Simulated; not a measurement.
# How far is this GeP₃ from the hull?

These are results of an electronic-structure code, DFT PBE, scalar-relativistic, plane waves, PAW, not measurements. All cells share a 420 eV cutoff and Γ-centred k meshes spaced about 0.3 Å⁻¹ or finer (0.25 for metals, 2π included). No spin polarisation.

The zero of energy is the elements' standard structures at the same level; no fitted shifts are applied. The references include black phosphorus.

Temperature and zero-point effects are left out. For metals, differences of a few meV/atom aren't resolved. Weakly bound directions are ill-defined at this level, which has no dispersion term (GeP C2/m). The reference form of P is held partly by dispersion forces, which this level lacks.

The competitors are the elements and 3 reference phases of this chemical system (from databases or known types: GeP, GeP2, GeP3), relaxed at the same level; other known phases may be missing.

The candidate was reached from: a cell proposed by chemical analogy.

```xyz
8
Lattice="3.5471 2.0479 3.3791 -3.5471 2.0479 3.3791 0.0000 -4.0958 3.3791" Properties=species:S:1:pos:R:3 pbc="T T T"
Ge    0.0000    0.0000    2.6525
Ge    0.0000    0.0000    7.4849
P     1.8539   -1.0703    6.2182
P     0.0000    2.1407    6.2182
P    -1.8539   -1.0703    6.2182
P    -1.8539    1.0703    3.9191
P     1.8539    1.0703    3.9191
P     0.0000   -2.1406    3.9191
```

The lowest competing mixture at this composition:

```csv
phase,space group,source,share of atoms,ΔE_f (eV/atom)
P,-,element,0.5000,-0.0005
GeP,C2/m (No. 12),Materials Project,0.5000,-0.024
```

The lowest database cell of P (-0.0005) lies slightly below the reference, hence the non-zero entry.

Question: What are the hull's energy here, the candidate's formation energy and its margin?

Answer: The hull lies at -0.012 eV/atom, the weighted sum of the last column. The candidate has -0.009 eV/atom, which is level with it within the noise. The same end was reached from a cell as deposited in COD. Checks: no imaginary mode at Γ (other wave vectors untested). It holds P–P units of three or more atoms (shortest 2.23 Å).
